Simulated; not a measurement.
## Ba2CaOsO6: reading a single point

```
Ba Ca Os O
1.0
     0.00000    4.16663    4.16663
     4.16663    0.00000    4.16663
     4.16663    4.16663    0.00000
Ba Ca Os O
2 1 1 6
Direct
  0.25000 0.25000 0.25000
  0.75000 0.75000 0.75000
  0.50000 0.50000 0.50000
  0.00000 0.00000 0.00000
  0.76700 0.23300 0.23300
  0.23300 0.76700 0.23300
  0.23300 0.76700 0.76700
  0.76700 0.23300 0.76700
  0.23300 0.23300 0.76700
  0.76700 0.76700 0.23300
```

Single point with r2SCAN, no spin polarisation. Cutoff 500 eV, PAW datasets, 7×7×7 Γ-centred k mesh, methfessel-paxton filling (width 0.0787 eV).

Problem. Where is the largest force?

Solution. The largest is on O9 (and as large on other atoms): 1.02 eV/Å, components (0.00, 0.00, -1.02). It makes 0° with the line to a nearest neighbour, Os4 at 1.94 Å, pointing towards it.

Problem. Is it stable against the elements?

Solution. -2.49 eV an atom against the elements' usual phases (free molecules for gases, crystals otherwise, with no correction for O₂ or N₂), so it is bound against them; other compounds may still compete. Relaxing would lower it.

Problem. How is the charge shared?

Solution. Bader charges in e: Ba +1.60, Ca +1.54, Os +2.46, O -1.20. In the mean Os gives up most and O takes most.

Problem. What happens at the Fermi level?

Solution. It is a metal, with about 7.6 states/eV a cell as the mean within 0.25 eV of the Fermi level, mostly Os d (52 %) and O p (41 %).

Problem. Is the cell too large or too small?

Solution. The pressure is -1.2 GPa (compression positive), so with the atoms held at these fractions the cell would first shrink; the forces are large, so a full relaxation may end otherwise.

Problem. Describe some of the short contacts.

Solution. Os–O at 1.94 Å: least valence density 1.03 e/Å³ and ELF 0.29 there. Ca–O at 2.23 Å: least valence density 0.34 e/Å³ and ELF 0.08 there. Ba–O at 2.95 Å: least valence density 0.13 e/Å³ and ELF 0.06 there. Both are smooth PAW fields, read partly inside the augmentation spheres.

Origin: a database entry at a rescaled volume. Caveats: many states at the Fermi level without spin polarisation, so a magnetic state may lie lower; the Fermi level lies in a narrow band between gaps, which spin or distortion may split; correlation that this level lacks may open a gap in such a compound.

Timing: the run behind this (10 atoms in its input) took 67 s (wall time) on one thread (processor not recorded). The program was a development build.
